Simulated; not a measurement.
# MnNi3 (Pm-3m): further runs, part 2 of 2

The steps go on from the part before.

## Step 3: Relaxation of cell and atoms, PBE, collinear spin, ferromagnetic start, target pressure 20 GPa, at which the enthalpy is minimised

File input.yaml:

```yaml
crystal:
  lattice:
    - [3.593, 0.0, 0.0]
    - [0.0, 3.593, 0.0]
    - [0.0, 0.0, 3.593]
  atoms:
    - { symbol: Ni, position: [0.5, 0.5, 0.0], spin: 1.0 }
    - { symbol: Ni, position: [0.5, 0.0, 0.5], spin: 1.0 }
    - { symbol: Ni, position: [0.0, 0.5, 0.5], spin: 1.0 }
    - { symbol: Mn, position: [0.0, 0.0, 0.0], spin: 4.0 }
hamiltonian:
  xc: pbe
  pseudopotentials: { kind: paw }
magnetization:
  spin_polarized: true
kpoints:
  mp_grid: { grid: [7, 7, 7] }
scf:
  occupations: { method: fermi_dirac, width: 0.05 }
output:
  forces: true
  stress: true
  eigenvalues: true
relax:
  f_tol: 0.01
  max_steps: 40
  cell: { stress_tol: 0.05, p_target: 20.0 }
```

Potentials or basis: built-in PAW.

Launch:

```sh
$ dft run input.yaml --threads 2 --pin off --max-ram 5632MiB --backend cpu --events-out ev --progress --plain --runs-dir out
```

Output:

```text
Warning: RAYON_NUM_THREADS=2 ignored (pool sized by the plan → 2); use --threads N
Engine: dft, aarch64-unknown-linux-gnu
Pseudopotentials: kind: paw
Pseudopotential: Ni, paw, valence charge 18, recommended cutoff 420 eV (normal), Ni.paw
Pseudopotential: Mn, paw, valence charge 15, recommended cutoff 420 eV (normal), Mn.paw
Functional definition: PBE
  parameter kappa = 0.804
  parameter beta = 0.06672455060314922
  exchange = pbe_x(kappa = kappa, mu = beta*pi^2/3)
  correlation = pbe_c(beta = beta)
Crystal: 4 atoms, lattice volume = 46.384 Å³
Basis set: ecut = 420 eV, 925 PW (Γ), exchange–correlation on 50×50×50 points (8 copies of the dense FFT grid, shifted against one another)
[... 148 lines left out ...]
  k-point 1 ↑: bands = ["-83.7506", "-83.7120", "-83.7101", "-60.6040", "-44.2000", "-44.2000", "-44.1969", "-44.1124", "-44.1124", "-44.1113", "-44.0289", "-44.0238", "-44.0238", "-29.3563", "-29.3538", "-29.3538", "10.7923", "14.5706", "14.6338", "15.1644", "15.4037", "15.4171", "15.4171", "17.3183", "17.5225", "17.5225", "18.6120", "18.7593", "19.0454", "19.0454", "19.1795", "19.5137", "19.6254", "19.6819", "19.8138", "19.8138", "20.2093", "21.2813", "23.3582", "23.3582", "29.9701", "30.2163", "31.7056", "33.8419", "33.8419", "33.9032"]
  k-point 2 ↑: bands = ["-83.7456", "-83.7170", "-83.7101", "-60.6039", "-44.1870", "-44.1870", "-44.1745", "-44.1170", "-44.1170", "-44.1122", "-44.0526", "-44.0321", "-44.0321", "-29.3623", "-29.3544", "-29.3544", "11.6024", "14.6222", "15.0232", "15.4798", "15.6766", "15.7456", "15.7456", "17.0001", "17.7786", "17.7786", "18.0362", "18.0362", "18.3258", "18.8653", "18.8721", "19.1433", "19.3016", "19.3016", "19.4729", "19.4919", "19.5143", "20.2060", "25.1089", "25.1089", "30.1492", "30.2841", "31.6827", "31.6827", "32.5324", "33.7203"]
  k-point 19 ↓: bands = ["-83.0358", "-83.0336", "-83.0336", "-57.3391", "-43.5523", "-43.5506", "-43.5506", "-43.5310", "-43.4010", "-43.4010", "-43.3997", "-43.3094", "-43.3094", "-26.1697", "-26.1690", "-26.1690", "15.0791", "15.3122", "15.3122", "15.4876", "17.8555", "17.8555", "17.9589", "18.0054", "18.2220", "18.2220", "18.4586", "18.4586", "18.8055", "19.0663", "19.0663", "19.4400", "20.0872", "20.5946", "20.5946", "21.4439", "21.4439", "22.0044", "22.3685", "22.3685", "27.4615", "27.4615", "27.8114", "28.7284", "40.9794", "40.9794"]
--- Relaxed structure (4 steps of the walk, 4 accepted, 1 SCFs on fresh bases) ---
  F+E_penalty+E_count = -21418.23309256 eV   max|allowed force component| = 5.864e-29 eV/Å   (the final SCF, on the basis selected at the relaxed cell)
  cell:  # Å, volume = 41.3657 Å³
    - [3.458439523388195, 2.094448814521119e-33, 9.30866139787164e-34]
    - [2.9691419975969883e-34, 3.458439523388195, -3.209883240645393e-35]
    - [1.6049416203226962e-34, -3.209883240645393e-35, 3.458439523388195]
  atoms:
    - { symbol: Ni, position: [0.49999999999999994, 0.49999999999999994, -2.7917854515598056e-37] }
    - { symbol: Ni, position: [0.49999999999999994, -5.583570902870031e-36, 0.49999999999999994] }
    - { symbol: Ni, position: [2.819703305946498e-35, 0.49999999999999994, 0.49999999999999994] }
    - { symbol: Mn, position: [-9.771249079993759e-36, 3.350142541735796e-36, -2.512606906290167e-36] }
```

It took 23 s on 2 threads of Arm Neoverse V1, shared host; peak memory 0.39 GiB.

Results:

| Property | Result |
| --- | --- |
| Free energy | -21418.2331 eV |
| Relaxed volume | 10.34 Å³/atom |
| Relaxed cell | a = 3.458 Å, b = 3.458 Å, c = 3.458 Å, α = 90.00°, β = 90.00°, γ = 90.00° |
| Space group after relaxing (to 0.05 Å) | Pm-3m (No. 221) |
| Energy change on relaxing (the enthalpy is what falls) | +52.7 meV/atom |
| Ionic steps | 5 |
| Pressure after relaxing | 20.0 GPa |
| Band gap on the k mesh | none (metal or under the smearing width) |
| Net moment | 4.44 μB per cell |
| Absolute moment | 4.81 μB per cell |
| Site moments | Ni +0.52; Mn +2.89 μB |

Step by step:
```csv
step,energy change (eV),largest force (eV/Å),volume (Å³)
1,0.0000,0.0000,46.38
2,0.0668,0.0000,42.83
3,0.2504,0.0000,41.04
4,0.2079,0.0000,41.37
5,0.2109,0.0000,41.37
```

Final structure:
```cif
data_structure
_symmetry_space_group_name_H-M 'P 1'
_symmetry_Int_Tables_number 1
_cell_length_a 3.4584
_cell_length_b 3.4584
_cell_length_c 3.4584
_cell_angle_alpha 90.000
_cell_angle_beta 90.000
_cell_angle_gamma 90.000
_cell_volume 41.37
loop_
_atom_site_label
_atom_site_type_symbol
_atom_site_fract_x
_atom_site_fract_y
_atom_site_fract_z
_atom_site_occupancy
Ni1 Ni 0.50000 0.50000 0.00000 1
Ni2 Ni 0.50000 0.00000 0.50000 1
Ni3 Ni 0.00000 0.50000 0.50000 1
Mn1 Mn 0.00000 0.00000 0.00000 1
```

Caveat: the plane-wave basis is chosen anew once the cell has moved, so the energies of steps on either side of that aren't comparable.

## Step 4: Relaxation of cell and atoms, PBE, collinear spin, ferromagnetic start, target pressure 30 GPa, at which the enthalpy is minimised

Edit input.yaml of step 3 so:

```diff
@@ -26,2 +26,2 @@
   max_steps: 40
-  cell: { stress_tol: 0.05, p_target: 20.0 }
+  cell: { stress_tol: 0.05, p_target: 30.0 }
```

Launch:

```sh
$ dft run input.yaml --threads 2 --pin off --max-ram 5632MiB --backend cpu --events-out ev --progress --plain --runs-dir out
```

Run time: 24 s. Hardware: 2 threads of Arm Neoverse V1, shared host; peak memory 0.38 GiB.

Results (log left out):

```
Free energy                                            : -21418.0170 eV
Relaxed volume                                         : 9.99 Å³/atom
Relaxed cell                                           : a = 3.419 Å, b = 3.419 Å, c = 3.419 Å, α = 90.00°, β = 90.00°, γ = 90.00°
Space group after relaxing (to 0.05 Å)                 : Pm-3m (No. 221)
Energy change on relaxing (the enthalpy is what falls) : +106.8 meV/atom
Ionic steps                                            : 5
Pressure after relaxing                                : 30.0 GPa
Band gap on the k mesh                                 : none (metal or under the smearing width)
Net moment                                             : 4.29 μB per cell
Absolute moment                                        : 4.63 μB per cell
Site moments                                           : Ni +0.50; Mn +2.80 μB
```

Step by step:
| step | energy change (eV) | largest force (eV/Å) | volume (Å³) |
| --- | --- | --- | --- |
| 1 | 0.0000 | 0.0000 | 46.38 |
| 2 | 0.2029 | 0.0000 | 41.41 |
| 3 | 0.5031 | 0.0000 | 39.57 |
| 4 | 0.4228 | 0.0000 | 39.97 |
| 5 | 0.4271 | 0.0000 | 39.97 |

Final structure:
```
Ni Mn
1.0
     3.41923    0.00000    0.00000
     0.00000    3.41923    0.00000
     0.00000    0.00000    3.41923
Ni Mn
3 1
Direct
  0.50000 0.50000 0.00000
  0.50000 0.00000 0.50000
  0.00000 0.50000 0.50000
  0.00000 0.00000 0.00000
```

Levels at points of the mesh, in eV from the Fermi level:
Spin up:
| k point | band 35 | band 36 | band 37 | band 38 | band 39 | band 40 |
| --- | --- | --- | --- | --- | --- | --- |
| (0.00, 0.00, 0.00) | 0.35 | 0.35 | 0.35 | 2.55 | 2.55 | 2.55 |
Spin down:
```
           k point  band 30  band 31  band 32  band 33  band 34  band 35
(0.00, 0.00, 0.00)     0.39     0.39     0.39     1.87     1.87     2.37
```

Caveat: the plane-wave basis is chosen anew once the cell has moved, so the energies of steps on either side of that aren't comparable.

## Step 5: Overview

| cell | target pressure (GPa) | gap on the mesh (eV) | pressure (GPa) | moment (μB) |
| --- | --- | --- | --- | --- |
| relaxed to 10 GPa | 10 | none | 10.0 | 4.61 |
| relaxed to 20 GPa | 20 | none | 20.0 | 4.44 |
| relaxed to 30 GPa | 30 | none | 30.0 | 4.29 |

Alike in all rows: task relaxation of cell and atoms; level PBE; potentials or basis built-in PAW; spin collinear, ferromagnetic start; k mesh 7 × 7 × 7; cutoff (eV) 420; smearing fermi-dirac 0.05 eV.

Caveats: the plane-wave basis is chosen anew once the cell has moved, so the energies of steps on either side of that aren't comparable.

Absolute energies hang on the potentials; compare differences alone.
